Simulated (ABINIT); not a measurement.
Runs of ABINIT 10.8.3 (patched build) on TaC. It takes space group Fm-3m (No. 225, cubic). Conventional cell: a = 4.446 Å, b = 4.446 Å, c = 4.446 Å, α = 90.00°, β = 90.00°, γ = 90.00°. Ta (site symmetry m-3m) is surrounded by 6 C at 2.22 Å. Around C (site symmetry m-3m) lie 6 Ta at 2.22 Å. 

```csv
task,level,potentials or basis,spin,k mesh,cutoff (eV),fine-grid cutoff,mesh quality,gap on the mesh (eV),pressure (GPa)
band structure,SCAN,JTH PAW PBE v2.0,off,10 × 10 × 10,653,1251.72 eV,not flagged,none,(a)
band structure,r2SCAN,JTH PAW LDA v2.0,off,10 × 10 × 10,653,1251.72 eV,not flagged,none,(b)
single point,PBEsol,JTH PAW PBE v2.0,off,8 × 8 × 8,544,1088.46 eV,not flagged,none,-1.2
band structure,SOGGA,JTH PAW PBE v2.0,off,10 × 10 × 10,544,1088.46 eV,not flagged,none,-3.4
single point,r2SCAN,JTH PAW PBE v2.0,off,6 × 6 × 6,653,1251.72 eV,coarse,none,5.5
band structure,WC,JTH PAW PBE v2.0,off,10 × 10 × 10,544,1088.46 eV,not flagged,none,-0.1
band structure,PBEsol,JTH PAW PBE v2.0,"SOC, no magnetisation",10 × 10 × 10,544,1088.46 eV,not flagged,none,-1.1
```

Alike in all rows: cell as given; smearing fermi-dirac 0.05 eV.

**Question.** Fill in the values left out.

**Answer.** (a) 1.6; (b) 4.5.

Caveats: some runs use coarse meshes; the PAW data sets were made with another functional, which shifts forces and pressure a little; spin-orbit coupling is left out, which moves the levels of the heavy elements (some runs).

A k mesh can miss the band edges, and rows without SOC leave out spin-orbit coupling on Ta.

A gap of «none» marks a metal or a gap under the smearing width.

Runs at the PBE level aren't shown here.

Wall-clock times with 2 atoms in the input: PBEsol single point, 18 s; WC band structure, 34 s; r2SCAN single point, 39 s; SOGGA band structure, 50 s; PBEsol band structure with spin-orbit coupling, 2.7 min; SCAN band structure, 3.4 min; r2SCAN band structure, 4.2 min. They ran on one thread of Arm Neoverse V1. Launch command: `abinit run.abi > log 2>&1`. The times give a sense of scale, and aren't a controlled comparison. The hosts were shared with other jobs.
